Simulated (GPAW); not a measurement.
# Te2Pt (Moncheite) (P-3m1) in GPAW: further runs, part 2 of 2

GPAW 26.7.0. Earlier steps stand in the parts before.

**3. Phonons, PBEsol**

This run uses another cell than the first one, of 22.21 Å³/atom, 0.885 times its volume.

run.py reads:

```python
import json
import numpy as np
from ase import Atoms
from ase.constraints import FixSymmetry
from ase.io import read, write
from ase.optimize import BFGS
from phonopy import Phonopy
from phonopy.structure.atoms import PhonopyAtoms
from gpaw import GPAW, PW, setup_paths

setup_paths.insert(0, '.')

atoms = read('Te2Pt.xyz')

calc = GPAW(mode=PW(510),
            xc='PBEsol',
            kpts={'size': (7, 7, 5), 'gamma': True},
            occupations={'name': 'fermi-dirac', 'width': 0.05},
            nbands=26,
            convergence={'density': 1e-06, 'eigenstates': 1e-09},
            maxiter=150,
            txt='gpaw.txt')
atoms.calc = calc
atoms.set_constraint(FixSymmetry(atoms))
BFGS(atoms, trajectory='relax.traj', logfile='-').run(fmax=0.005, steps=40)
atoms.set_constraint()
energy = atoms.get_potential_energy()
forces = atoms.get_forces()
stress = atoms.get_stress()
calc.write('gs.gpw')
write('result.traj', atoms)
print('Cell:', atoms.cell.cellpar().round(4))
print(atoms.get_scaled_positions().round(5))

def force_constants(scale):
    unit = PhonopyAtoms(symbols=atoms.get_chemical_symbols(), cell=atoms.cell[:] * scale**(1 / 3),
                        scaled_positions=atoms.get_scaled_positions())
    ph = Phonopy(unit, supercell_matrix=np.diag([1, 1, 1]), primitive_matrix=np.eye(3), symprec=1e-4)
    ph.generate_displacements(distance=0.03)
    forces = []
    for i, sc in enumerate(ph.supercells_with_displacements):
        a = Atoms(sc.symbols, cell=sc.cell, scaled_positions=sc.scaled_positions, pbc=True)
        c = GPAW(mode=PW(510),
                 xc='PBEsol',
                 kpts={'size': (7, 7, 5), 'gamma': True},
                 occupations={'name': 'fermi-dirac', 'width': 0.05},
                 nbands=26,
                 convergence={'density': 1e-06, 'eigenstates': 1e-09},
                 maxiter=150,
                 txt=f'disp-{scale:.3f}-{i:02d}.txt')
        a.calc = c
        f = a.get_forces()
        forces.append(f - f.mean(axis=0))
        print(f'displacement {i}: drift', f.mean(axis=0).round(5), flush=True)
    ph.forces = forces
    ph.produce_force_constants()
    ph.symmetrize_force_constants()
    return ph

qpoints = [[0.0, 0.0, 0.0]]
results = {}
for scale in [1.0]:
    ph = force_constants(scale)
    ph.run_qpoints(qpoints)
    nu = ph.qpoints.frequencies * 33.35641  # THz to cm^-1
    results[f'{scale:.3f}'] = nu.tolist()
    for qp, f in zip(qpoints, nu):
        print(scale, np.round(qp, 4), f.round(2))
json.dump(results, open('phonons.json', 'w'))
```

Te2Pt.xyz reads:

```xyz
3
Lattice="3.9000811931 0.0000000000 0.0000000000 -1.9500405966 3.3775693901 0.0000000000 0.0000000000 0.0000000000 5.0584344852" Properties=species:S:1:pos:R:3 pbc="T T T"
Pt     0.0000000000      0.0000000000      0.0000000000
Te     1.9500405967      1.1258564633      3.7938258639
Te    -0.0000000002      2.2517129268      1.2646086213
```

Potentials or basis: PAW data sets generated in the run's folder for this functional, pw.

The run is started by

```bash
gpaw-setup -f PBEsol Pt Te
OMP_NUM_THREADS=1 python run.py
```

gpaw.txt:

```text
__  _  _
 | _ |_)|_||  |
 |__||  | ||/\| - 26.7.0

Input parameters:
  mode=PW(ecut=510.0),
  convergence={'density': 1e-06, 'eigenstates': 1e-09},
  kpts=MonkhorstPack(size=(7, 7, 5), gamma=True),
  maxiter=150,
  nbands=26,
  occupations=Occupations(name='fermi-dirac', width=0.05),
  xc=XC(name='PBEsol')

Diagonalizing LCAO Hamiltonian
Converting LCAO to pw mode

             Te

         Te

       Pt
[... 8 lines left out ...]
Unit cell  # Å
| periodic |         x |        y |        z |  lengths |     angles |
|----------|-----------|----------|----------|----------|------------|
|      yes |  3.900081 | 0.000000 | 0.000000 | 3.900081 |  90.000000 |
|      yes | -1.950041 | 3.377569 | 0.000000 | 3.900081 |  90.000000 |
|      yes |  0.000000 | 0.000000 | 5.058434 | 5.058434 | 120.000000 |

Number of symmetries: 12
Symmetry operations  # r_c * U_cc + t_c -> r_c
|    | kind |            matrix            |
|----|------|------------------------------|
|  0 |  σ   |  1, 1, 0,  0,-1, 0,  0, 0, 1 |
|  1 |  S6  |  1, 1, 0, -1, 0, 0,  0, 0,-1 |
|  2 |  E   |  1, 0, 0,  0, 1, 0,  0, 0, 1 |
|  3 |  C2  |  1, 0, 0, -1,-1, 0,  0, 0,-1 |
|  4 |  C2  |  0, 1, 0,  1, 0, 0,  0, 0,-1 |
|  5 |  C3  |  0, 1, 0, -1,-1, 0,  0, 0, 1 |
|  6 |  S6  |  0,-1, 0,  1, 1, 0,  0, 0,-1 |
|  7 |  σ   |  0,-1, 0, -1, 0, 0,  0, 0, 1 |
|  8 |  σ   | -1, 0, 0,  1, 1, 0,  0, 0, 1 |
|  9 |  i   | -1, 0, 0,  0,-1, 0,  0, 0,-1 |
| 10 |  C3  | -1,-1, 0,  1, 0, 0,  0, 0, 1 |
| 11 |  C2  | -1,-1, 0,  0, 1, 0,  0, 0,-1 |

BZ-sampling:
  Number of BZ points: 245
  Number of IBZ points: 32

  Monkhorst-Pack size: [7, 7, 5]
[... 405 lines left out ...]
SCF iterations
|iter     | |      energy | eigst |  dens |
|---------|-|-------------|-------|-------|
|iter:   1| |  -15.591516c| -3.94 |       |
|iter:   2| |  -15.591491c| -6.28 | -3.25 |
|iter:   3| |  -15.591448c| -6.35 | -3.32 |
|iter:   4| |  -15.591438c| -6.59 | -3.57 |
|iter:   5| |  -15.591435c| -7.05 | -3.86 |
|iter:   6| |  -15.591436c| -7.75 | -4.23 |
|iter:   7| |  -15.591436c| -9.42c| -4.85 |
|iter:   8| |  -15.591436c|-10.01c| -5.23 |
|iter:   9| |  -15.591436c|-10.84c| -6.21c|

Converged in 9 steps
Energy contributions relative to reference atoms: (reference = -869659.408158)

Energy contributions:
  Kinetic:          19.750047
  Coulomb:         -17.853361
  Zero:             -0.464999
  External:          0.000000
  Xc:              -17.016301
  Entropy:          -0.013645
  Spinorbit:         0.000000
  ----------------------------
  Free energy:     -15.598258
  Extrapolated:    -15.591436
[... 64 lines left out ...]
SCF iterations
|iter     | |      energy | eigst |  dens |
|---------|-|-------------|-------|-------|
|iter:   1| |  -15.591433c| -6.00 |       |
|iter:   2| |  -15.591433c| -8.34 | -4.28 |
|iter:   3| |  -15.591432c| -8.25 | -4.35 |
|iter:   4| |  -15.591431c| -8.67 | -4.67 |
|iter:   5| |  -15.591431c| -9.19c| -4.95 |
|iter:   6| |  -15.591431c| -9.89c| -5.31 |
|iter:   7| |  -15.591431c|-10.43c| -5.92 |
|iter:   8| |  -15.591431c|-10.72c| -6.29c|

Converged in 8 steps
Energy contributions relative to reference atoms: (reference = -869659.408158)

Energy contributions:
  Kinetic:          19.701433
  Coulomb:         -17.810165
  Zero:             -0.464906
  External:          0.000000
  Xc:              -17.010963
  Entropy:          -0.013660
  Spinorbit:         0.000000
  ----------------------------
  Free energy:     -15.598261
  Extrapolated:    -15.591431
[... 28 lines left out ...]
No gap
No difference between direct/indirect transitions

Forces  # eV/Ang
|       x |        y |        z |
|---------|----------|----------|
| 0.00000 |  0.00000 |  0.00000 |  # Pt   0
| 0.00000 |  0.00000 | -0.00013 |  # Te   1
| 0.00000 | -0.00000 |  0.00013 |  # Te   2

Stress tensor  # eV/Ang^3
|         x |         y |         z |
|-----------|-----------|-----------|
| -0.059286 | -0.000000 |  0.000000 |
| -0.000000 | -0.059286 |  0.000000 |
|  0.000000 |  0.000000 | -0.031661 |

# Writing to gs.gpw (mode='')
```

disp-1.000-00.txt:

```text
__  _  _
 | _ |_)|_||  |
 |__||  | ||/\| - 26.7.0

Input parameters:
  mode=PW(ecut=510.0),
  convergence={'density': 1e-06, 'eigenstates': 1e-09},
  kpts=MonkhorstPack(size=(7, 7, 5), gamma=True),
  maxiter=150,
  nbands=26,
[... 205 lines left out ...]
|          7 |         3.944 |     2.000 |
|          8 |         5.881 |     2.000 |
|          9 |         5.882 |     2.000 |
|         10 |         6.917 |     2.000 |
[... 8 lines left out ...]
|         19 |        16.066 |     0.000 |
|         20 |        19.444 |     0.000 |
|        ... |               |           |
|         25 |        20.466 |     0.000 |

No gap
No difference between direct/indirect transitions

Forces  # eV/Ang
|        x |        y |        z |
|----------|----------|----------|
| -0.26149 |  0.00028 | -0.28962 |  # Pt   0
|  0.12437 |  0.00212 |  0.13887 |  # Te   1
|  0.13708 | -0.00241 |  0.15074 |  # Te   2
```

Results:

```
Free energy                   : -15.5983 eV
Pressure after relaxing       : 8.0 GPa
Band gap on the k mesh        : none (metal or under the smearing width)
Highest phonon frequency at Γ : 187 cm⁻¹
```

Final structure:
```xyz
3
Lattice="3.9001 0.0000 0.0000 -1.9500 3.3776 0.0000 0.0000 0.0000 5.0584" Properties=species:S:1:pos:R:3 pbc="T T T"
Pt    0.0000    0.0000    0.0000
Te    1.9500    1.1259    3.6693
Te    0.0000    2.2517    1.3891
```

Levels at points of the mesh, in eV from the Fermi level:
| k point | band 10 | band 11 | band 12 | band 13 | band 14 | band 15 | band 16 | band 17 | band 18 | band 19 |
| --- | --- | --- | --- | --- | --- | --- | --- | --- | --- | --- |
| (0.00, 0.00, 0.00) | -4.08 | -3.05 | -0.34 | -0.34 | 0.79 | 0.79 | 1.76 | 2.63 | 4.96 | 6.10 |

Phonon frequencies in cm⁻¹ (negative: imaginary):
```
              q point                    frequencies
(0.000, 0.000, 0.000)  0 0 0 117 117 166 173 187 187
```

Caveat: the cell is more than 3 GPa from zero pressure, which shifts response properties; the cutoff is short for stress and forces, so pressures can be off by a GPa or more. The run has no spin-orbit coupling, so splittings on Pt, Te are missing.
